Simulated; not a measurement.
# GdSi2Au2: levels along high-symmetry lines

```yaml
crystal:
  lattice:
    - [-2.12150, 2.12150, 5.08235]
    - [2.12150, -2.12150, 5.08235]
    - [2.12150, 2.12150, -5.08235]
  atoms:
    - { symbol: Gd, position: [0.00000, 0.00000, 0.00000] }
    - { symbol: Si, position: [0.39000, 0.39000, 0.00000] }
    - { symbol: Si, position: [0.61000, 0.61000, 0.00000] }
    - { symbol: Au, position: [0.75000, 0.25000, 0.50000] }
    - { symbol: Au, position: [0.25000, 0.75000, 0.50000] }
```

Atoms are numbered in the order listed.

The conventional cell has a = 4.243 Å, b = 4.243 Å, c = 10.165 Å, α = 90.00°, β = 90.00°, γ = 90.00°. Around Gd (atom 1) lie 8 Si at 3.20 Å and 8 Au at 3.31 Å. Si (atom 2) is surrounded by 1 Si at 2.24 Å and 4 Au at 2.55 Å. Au (atom 4) has 4 Si at 2.55 Å as nearest neighbours.

The cell is COD entry 1510414, as deposited and not checked against the literature; nothing was relaxed.

Semilocal functionals without a Hubbard term describe localised f shells poorly; where the shell is localised, the real material differs.

The magnetic state is the one reached from the start moments; no search over orders was made, so it needn't be the ground state.

No spin–orbit coupling, which matters for the heavy atoms here.

Theory: DFT, PBE, all-electron LAPW, scalar-relativistic.

Sampling and basis: a Γ-centred 8×8×10 k mesh, Fermi–Dirac smearing of 0.08 eV, basis error target 1 meV/atom, spin-polarised from start moments Gd1 7 μB, ending with a cell moment of 6.91 μB; this mesh doesn't keep the crystal's whole symmetry, which leaves small spurious terms.

Points in fractions of the reciprocal vectors of this cell: Γ (0, 0, 0), X (0, 0, 0.5), P (0.25, 0.25, 0.25), N (0, 0.5, 0), M (0.5, 0.5, -0.5), S (0.294, 0.706, -0.294), S0 (-0.294, 0.294, 0.294). The path joins them by straight lines in the order Γ–X–P–N–Γ–M–S–S0–Γ; legs that retrace an earlier one aren't tabulated. Energies are in eV from the Fermi level.

(1) Is there a gap?

(2) List the levels between -5 and 5 eV at the symmetry points.

Results:

(1) none: bands cross the Fermi level, a metal.

(2) 
Γ spin-up: -4.67, -4.60 (×2), -4.57, -4.54 (×2), -4.34, -4.33, -4.24 (×2), -3.21, -2.09 (×2), -1.16, 0.39 (×2), 1.36, 1.90, 2.55, 2.83, 4.73 (×2), 4.89
Γ spin-down: -4.90, -4.33, -4.27, -4.25, -3.21, -1.96 (×2), -0.79, -0.24 (×2), 0.30, 0.54, 0.57, 0.62 (×2), 1.22 (×2), 1.67, 2.61, 2.84, 3.54
X spin-up: -4.79, -4.71, -4.67, -4.59 (×2), -4.57, -4.55, -4.55, -4.42, -4.41, -4.02, -3.04, -2.50, -2.34, -2.23, 2.24, 2.59, 2.79, 3.40, 3.67, 3.78, 4.25
X spin-down: -4.71, -4.69, -4.47, -3.96, -2.88, -2.48, -2.32, -2.05, 0.38, 0.49, 0.51, 0.56, 0.57, 0.58 (×2), 2.52, 2.72, 3.38, 4.06, 4.48, 4.68
P spin-up: -4.80, -4.70, -4.60, -4.59 (×2), -4.55 (×2), -4.52, -4.42, -3.55, -2.77 (×2), -2.33 (×2), 1.76, 2.81, 3.28 (×2), 3.63, 3.67
P spin-down: -4.70 (×2), -3.51, -2.65 (×2), -2.27 (×2), 0.47 (×2), 0.50, 0.56 (×3), 0.58, 2.03, 3.46, 3.66 (×2), 4.42, 4.68
N spin-up: -4.99, -4.58, -4.57, -4.55 (×2), -4.54, -4.51, -4.25, -3.21, -1.65, 0.37, 0.51, 1.83, 1.95, 1.96, 2.78, 3.09, 4.06
N spin-down: -4.75, -3.11, -1.48, -0.12, 0.40, 0.50, 0.56, 0.57, 0.60, 0.61, 0.80, 1.07, 2.16, 2.24, 2.41, 2.96, 3.89, 4.74
M spin-up: -4.61 (×2), -4.58, -4.55, -4.54, -4.50 (×2), -4.23, -3.21, -2.07 (×2), -1.25, -0.64, 1.62, 2.10, 2.37 (×2), 2.38, 3.20, 3.73 (×2), 4.06 (×2), 4.08, 4.72
M spin-down: -4.25, -3.21, -2.15 (×2), -1.10, -0.42, 0.40, 0.45 (×2), 0.47, 0.57, 0.73 (×2), 2.22, 2.29, 2.78, 2.88 (×2), 3.64, 3.90 (×2), 4.29 (×2), 4.50, 4.92
S spin-up: -4.58, -4.56, -4.56 (×2), -4.54 (×2), -4.51, -1.74, -1.64, -0.91, 1.20, 1.64, 1.97, 1.98, 3.21, 3.30, 3.53, 4.17
S spin-down: -1.82, -1.50, -0.98, 0.46, 0.50, 0.53, 0.55, 0.62, 0.67, 0.67, 1.68, 2.07, 2.29 (×2), 3.60, 3.66, 4.13, 4.25
S0 spin-up: -4.58, -4.56, -4.56 (×2), -4.54 (×2), -4.51, -1.74, -1.64, -0.91, 1.20, 1.64, 1.97, 1.98, 3.21, 3.30, 3.53, 4.17
S0 spin-down: -1.82, -1.50, -0.98, 0.46, 0.50, 0.53, 0.55, 0.62, 0.67, 0.67, 1.68, 2.07, 2.29 (×2), 3.60, 3.66, 4.13, 4.25

Cost: the run behind this (5 atoms in its input) needed 5.2 min of wall time on 2 threads (processor not recorded). The program was a development build.
